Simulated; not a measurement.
Input and command of a calculation (plane waves; scalar-relativistic PAW potentials unless the input names others):

```yaml
crystal:
  lattice:
    - [5.0535963865, 0.0, 0.0]
    - [-2.5267981932, 4.3765428512, 0.0]
    - [0.0, 0.0, 4.0815360959]
  atoms:
    - { symbol: "Y", position: [0.0, 0.0, 0.0] }
    - { symbol: Cu, position: [0.5, 0.0, 0.5] }
    - { symbol: Cu, position: [0.5, 0.5, 0.5] }
    - { symbol: Cu, position: [0.0, 0.5, 0.5] }
    - { symbol: Cu, position: [0.3333333333, 0.6666666667, 0.0] }
    - { symbol: Cu, position: [0.6666666667, 0.3333333333, 0.0] }
basis:
  ecutwfc: "50 eV"
kpoints:
  mp_grid: { grid: [9, 9, 10] }
hamiltonian:
  xc: pbe
scf:
  occupations: { method: gaussian, width: 0.1 }
  max_iter: 50
output:
  forces: true
  eigenvalues: true
  stress: true
```

```bash
dft run input.yaml --threads 1 --pin off --max-ram 2560MiB --backend cpu --events-out ev --progress --plain --runs-dir out
```

Abridged log:
```
Basis set: ecut = 50 eV, 71 PW (Γ), exchange–correlation on 24×24×20 points (8 copies of the dense FFT grid, shifted against one another)
Bands: 64, of which v1, the nominal top of the filled ones, is band 53 counted from 1 (52 counted from 0)
Symmetry: 24 space group operations
k-points: 72 of 810
SCF iter   1: F=—  HF=-33533.360224 eV  |F-HF|=—  |Δ(HF+E_count)|=         —  Δρ=3.61e0  dr2=8.35e3  ethr=1.77e-3  ⟨swp⟩=1.0  Hψ=5188  notcnv=0
SCF iter   2: F=—  HF=-26350.736952 eV  |F-HF|=—  |Δ(HF+E_count)|=    7.18e3  Δρ=5.86e-1  dr2=5.86e2  ethr=1.77e-3  ⟨swp⟩=1.5  Hψ=6496  notcnv=0  defer=39
SCF iter   3: F=—  HF=-25994.880105 eV  |F-HF|=—  |Δ(HF+E_count)|=    3.56e2  Δρ=8.55e-2  dr2=1.41e1  ethr=1.77e-3  ⟨swp⟩=1.8  Hψ=6814  notcnv=0  defer=27
SCF iter   4: F=—  HF=-25986.870139 eV  |F-HF|=—  |Δ(HF+E_count)|=    8.01e0  Δρ=2.48e-2  dr2=1.44e0  ethr=1.77e-3  ⟨swp⟩=1.4  Hψ=5613  notcnv=0  defer=23
SCF iter   5: F=—  HF=-25986.013482 eV  |F-HF|=—  |Δ(HF+E_count)|=   8.57e-1  Δρ=7.94e-3  dr2=1.26e-1  ethr=1.36e-3  ⟨swp⟩=1.3  Hψ=5340  notcnv=0  defer=25
SCF iter   6: F=—  HF=-25985.925234 eV  |F-HF|=—  |Δ(HF+E_count)|=   8.82e-2  Δρ=6.95e-4  dr2=5.44e-4  ethr=1.19e-4  ⟨swp⟩=2.3  Hψ=5558  notcnv=0  defer=25
SCF iter   7: F=—  HF=-25985.924585 eV  |F-HF|=—  |Δ(HF+E_count)|=   6.49e-4  Δρ=1.12e-4  dr2=2.24e-5  ethr=5.13e-7  ⟨swp⟩=3.4  Hψ=7817  notcnv=0  defer=25
SCF iter   8: F=—  HF=-25985.874424 eV  |F-HF|=—  |Δ(HF+E_count)|=   5.02e-2  Δρ=2.18e-5  dr2=4.18e-7  ethr=2.11e-8  ⟨swp⟩=2.9  Hψ=8123  notcnv=0  defer=42
SCF iter   9: F=-25985.874424 eV  HF=-25985.874424 eV  |F-HF|=1.25e-9  |Δ(HF+E_count)|=   1.39e-7  Δρ=2.67e-6  dr2=3.82e-9  ethr=9.43e-11  ⟨swp⟩=7.1  Hψ=16687  notcnv=0
SCF 1 converged in 9 iterations: F = -25985.874424 eV  dr2 = 3.82e-9
SCF converged after 9 iterations
Free energy (F): -25985.874424 eV
Harris-Foulkes:  -25985.874424 eV  (|F-HF|=1.25e-9)
Internal energy: -25985.866639 eV  (E = F + TS)
E sigma→0 (E₀):  -25985.870531 eV
Entropy (-TS):   -0.007785 eV (-1.297 meV/atom)
Fermi energy:    51.008238 eV
--- Forces (eV/Å), atoms counted from 1 ---
  atom   1  Y      0.00000000     0.00000000     0.00000000
  atom   2  Cu     0.00000000     0.00000000     0.00000000
  atom   3  Cu     0.00000000     0.00000000     0.00000000
  atom   4  Cu     0.00000000     0.00000000     0.00000000
  atom   5  Cu     0.00000000     0.00000000     0.00000000
  atom   6  Cu     0.00000000     0.00000000     0.00000000
--- Stress (GPa, compression-positive) ---
   -12591.597665       0.000000       0.000000
        0.000000  -12591.597665       0.000000
        0.000000       0.000000  -11818.017710
  P = ⅓ Tr σ = -12333.7377 GPa (-123337.377 kbar)
```

Question: What is wrong with this input?

Answer: The fault is a cutoff far too low (basis.ecutwfc: 420 → "50 eV", the first being the value of the sound run). Setting it back cures it. The log, from which this was withheld above, says: «Warning: basis.ecutwfc = 50 eV is below the records' recommended 420 eV, and the density's cutoff is lower with it unless basis.ecutrho_ratio is high enough to keep the records' density cutoff: compare with a run at a higher cutoff» The run converged all the same, with an energy at zero smearing 1831.6 eV/atom above the reference's, pressure -12333.74 GPa, largest force 0.000 eV/Å, no gap on the mesh, so convergence alone doesn't show that an input is right. A reference run on usual settings, whose relaxation ended at this geometry, converged, and the end of its own relaxation has pressure -0.01 GPa, largest force 0.000 eV/Å, no gap on the mesh.

The run took 1.9 s on 1 thread of Intel(R) Xeon(R) 6975P-C (Granite Rapids) (shared host), peak memory 0.34 GiB.